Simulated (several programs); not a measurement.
A 2-atom cell of CdSe (F-43m) from a materials database, relaxed with r2SCAN in the unnamed code, was computed with several methods. The symmetry is F-43m (No. 216, cubic); conventional cell a = 6.136 Å, 28.87 Å³ an atom. Around Cd lie 4 Se at 2.66 Å; around Se lie 4 Cd at 2.66 Å. Spin-unpolarised throughout.

```cif
data_structure
_symmetry_space_group_name_H-M 'F-43m'
_symmetry_Int_Tables_number 216
_cell_length_a 6.1356
_cell_length_b 6.1356
_cell_length_c 6.1356
_cell_angle_alpha 90.000
_cell_angle_beta 90.000
_cell_angle_gamma 90.000
_cell_volume 230.98
loop_
_atom_site_label
_atom_site_type_symbol
_atom_site_symmetry_multiplicity
_atom_site_Wyckoff_symbol
_atom_site_fract_x
_atom_site_fract_y
_atom_site_fract_z
_atom_site_occupancy
Cd1 Cd 4 a 0.00000 0.00000 0.00000 1
Se1 Se 4 c 0.25000 0.25000 0.25000 1
```

Gaps and times are for a single point on this cell; volume and bulk modulus come from each method's own relaxation or energy curve at fixed shape. Times are rough, from shared hosts (AMD EPYC 7R13 Processor; Arm Neoverse V1; NVIDIA H100 80GB HBM3), and each method has its own mesh and cell size. A dagger marks a closed or tiny gap in a crystal that DFT finds insulating: a failure of the method or a wrong SCF state. PM6 (MOPAC), PM7 (MOPAC), GFN1-xTB (tblite), GFN2-xTB (tblite) treat a cluster of cells at its zone centre, which samples few k points: where these miss a band edge, the gap comes out too large for that reason alone. Gaps from k meshes are read at a limited set of points (mesh, symmetry points, PBE's band edges), so each method's own least gap may be somewhat smaller. Force fields have no electrons; where one was fitted to this phase, its volume and modulus reflect the fit. xTB and the PM methods were fitted mostly to molecules, and can miss a solid's gap by electronvolts. Minimal bases can be far off for gaps. Times of the plane-wave ladder aren't listed, since it ran on unlike processors and cards. GLLB-SC's gap includes the derivative discontinuity. G0W0 is at finite bands, cutoff and mesh. d marks a direct gap, i an indirect one (no mark: not told apart), a dash a value that wasn't computed or didn't pass its checks.

```json
{"method": "PBEsol", "kind": "semilocal", "gap (eV)": "–", "own volume (Å³/atom)": "28.13", "bulk modulus (GPa)": "–", "atoms computed": "2", "processor time": "–"}
{"method": "CdTeZnSeHgS0.sw (LAMMPS)", "kind": "force field", "gap (eV)": "–", "own volume (Å³/atom)": "27.68", "bulk modulus (GPa)": "54", "atoms computed": "2", "processor time": "–"}
{"method": "CdTeSe.bop.table (LAMMPS)", "kind": "force field", "gap (eV)": "–", "own volume (Å³/atom)": "27.60", "bulk modulus (GPa)": "56", "atoms computed": "2", "processor time": "–"}
{"method": "light PBE (260 eV and a coarse mesh)", "kind": "light plane-wave", "gap (eV)": "0.55 d", "own volume (Å³/atom)": "–", "bulk modulus (GPa)": "–", "atoms computed": "2", "processor time": "1.1 s"}
{"method": "PM7 (MOPAC)", "kind": "semi-empirical", "gap (eV)": "4.25", "own volume (Å³/atom)": "31.30", "bulk modulus (GPa)": "99", "atoms computed": "cluster", "processor time": "–"}
{"method": "GFN1-xTB (tblite)", "kind": "tight binding", "gap (eV)": "0.00†", "own volume (Å³/atom)": "29.72", "bulk modulus (GPa)": "38", "atoms computed": "cluster", "processor time": "–"}
{"method": "LDA", "kind": "semilocal", "gap (eV)": "0.28 d", "own volume (Å³/atom)": "27.12", "bulk modulus (GPa)": "–", "atoms computed": "2", "processor time": "–"}
{"method": "PBE", "kind": "semilocal", "gap (eV)": "0.56 d", "own volume (Å³/atom)": "29.75", "bulk modulus (GPa)": "45", "atoms computed": "2", "processor time": "–"}
{"method": "PM6 (MOPAC)", "kind": "semi-empirical", "gap (eV)": "2.39", "own volume (Å³/atom)": "–", "bulk modulus (GPa)": "–", "atoms computed": "cluster", "processor time": "–"}
{"method": "GFN2-xTB (tblite)", "kind": "tight binding", "gap (eV)": "2.70", "own volume (Å³/atom)": "31.15", "bulk modulus (GPa)": "22", "atoms computed": "cluster", "processor time": "–"}
{"method": "PBE/single zeta (GPAW)", "kind": "small basis", "gap (eV)": "0.61 d", "own volume (Å³/atom)": "–", "bulk modulus (GPa)": "–", "atoms computed": "2", "processor time": "–"}
{"method": "PBE/SZV (CP2K)", "kind": "small basis", "gap (eV)": "0.79 d", "own volume (Å³/atom)": "31.39", "bulk modulus (GPa)": "44", "atoms computed": "2", "processor time": "–"}
{"method": "r2SCAN", "kind": "semilocal", "gap (eV)": "1.04 d", "own volume (Å³/atom)": "28.87", "bulk modulus (GPa)": "52", "atoms computed": "2", "processor time": "–"}
{"method": "GLLB-SC (GPAW)", "kind": "model potential", "gap (eV)": "1.39", "own volume (Å³/atom)": "–", "bulk modulus (GPa)": "–", "atoms computed": "2", "processor time": "–"}
{"method": "PBE/DZVP (CP2K)", "kind": "small basis", "gap (eV)": "0.55 d", "own volume (Å³/atom)": "30.22", "bulk modulus (GPa)": "44", "atoms computed": "2", "processor time": "–"}
{"method": "G0W0@r2SCAN (220 eV screening cutoff)", "kind": "many-body", "gap (eV)": "1.54", "own volume (Å³/atom)": "–", "bulk modulus (GPa)": "–", "atoms computed": "2", "processor time": "–"}
{"method": "PBE+SOC", "kind": "semilocal", "gap (eV)": "0.44 d", "own volume (Å³/atom)": "–", "bulk modulus (GPa)": "–", "atoms computed": "2", "processor time": "–"}
{"method": "G0W0@HSE06 (220 eV screening cutoff)", "kind": "many-body", "gap (eV)": "1.83", "own volume (Å³/atom)": "–", "bulk modulus (GPa)": "–", "atoms computed": "2", "processor time": "–"}
{"method": "DDH-PBE0", "kind": "hybrid", "gap (eV)": "1.30 d", "own volume (Å³/atom)": "–", "bulk modulus (GPa)": "–", "atoms computed": "2", "processor time": "–"}
{"method": "G0W0@LDA (140 eV screening cutoff)", "kind": "many-body", "gap (eV)": "1.02", "own volume (Å³/atom)": "–", "bulk modulus (GPa)": "–", "atoms computed": "2", "processor time": "–"}
{"method": "G0W0@PBE0 (220 eV screening cutoff)", "kind": "many-body", "gap (eV)": "2.03", "own volume (Å³/atom)": "–", "bulk modulus (GPa)": "–", "atoms computed": "2", "processor time": "–"}
{"method": "HSE06", "kind": "hybrid", "gap (eV)": "1.48 d", "own volume (Å³/atom)": "29.09", "bulk modulus (GPa)": "–", "atoms computed": "2", "processor time": "–"}
{"method": "PBE0", "kind": "hybrid", "gap (eV)": "2.08 d", "own volume (Å³/atom)": "–", "bulk modulus (GPa)": "–", "atoms computed": "2", "processor time": "–"}
{"method": "Hartree-Fock", "kind": "exact exchange", "gap (eV)": "7.50 d", "own volume (Å³/atom)": "–", "bulk modulus (GPa)": "–", "atoms computed": "2", "processor time": "–"}
{"method": "r2SCAN0", "kind": "hybrid", "gap (eV)": "2.37 d", "own volume (Å³/atom)": "–", "bulk modulus (GPa)": "–", "atoms computed": "2", "processor time": "–"}
{"method": "HSE06+SOC", "kind": "hybrid", "gap (eV)": "1.36 d", "own volume (Å³/atom)": "–", "bulk modulus (GPa)": "–", "atoms computed": "2", "processor time": "–"}
{"method": "G0W0@PBE (220 eV screening cutoff)", "kind": "many-body", "gap (eV)": "1.12", "own volume (Å³/atom)": "–", "bulk modulus (GPa)": "–", "atoms computed": "2", "processor time": "–"}
```

**Question.** How far from the measured values lie the methods that can be set against them?

**Answer.**
- Band gap, measured 1.69 eV: light PBE (260 eV and a coarse mesh) -1.14 eV, PM7 (MOPAC) +2.56 eV, GFN1-xTB (tblite) -1.69 eV, LDA -1.41 eV, PBE -1.13 eV, PM6 (MOPAC) +0.70 eV, GFN2-xTB (tblite) +1.01 eV, PBE/single zeta (GPAW) -1.08 eV, PBE/SZV (CP2K) -0.90 eV, r2SCAN -0.65 eV, GLLB-SC (GPAW) -0.30 eV, PBE/DZVP (CP2K) -1.14 eV, G0W0@r2SCAN (220 eV screening cutoff) -0.15 eV, PBE+SOC -1.25 eV, G0W0@HSE06 (220 eV screening cutoff) +0.14 eV, DDH-PBE0 -0.39 eV, G0W0@LDA (140 eV screening cutoff) -0.67 eV, G0W0@PBE0 (220 eV screening cutoff) +0.34 eV, HSE06 -0.21 eV, PBE0 +0.39 eV, Hartree-Fock +5.81 eV, r2SCAN0 +0.68 eV, HSE06+SOC -0.33 eV, G0W0@PBE (220 eV screening cutoff) -0.57 eV.
The calculations are for a static lattice; samples hold vibrations, temperature and, in optical gaps, excitons. A measured value is shown where most reports agree with it, and only for the quantities listed. Sources: 1.69 eV (direct gap from (alpha E)^2 extrapolation; 300 K; “Band gap bowing of binary alloys: Experimental results compared to theoretical tight-binding supercell calculations for CdZnSe”; gap extrapolated from the absorption edge of an epitaxial film on GaAs; 2010; arxiv:1007.2297).

Only the rows marked +SOC include spin-orbit coupling.
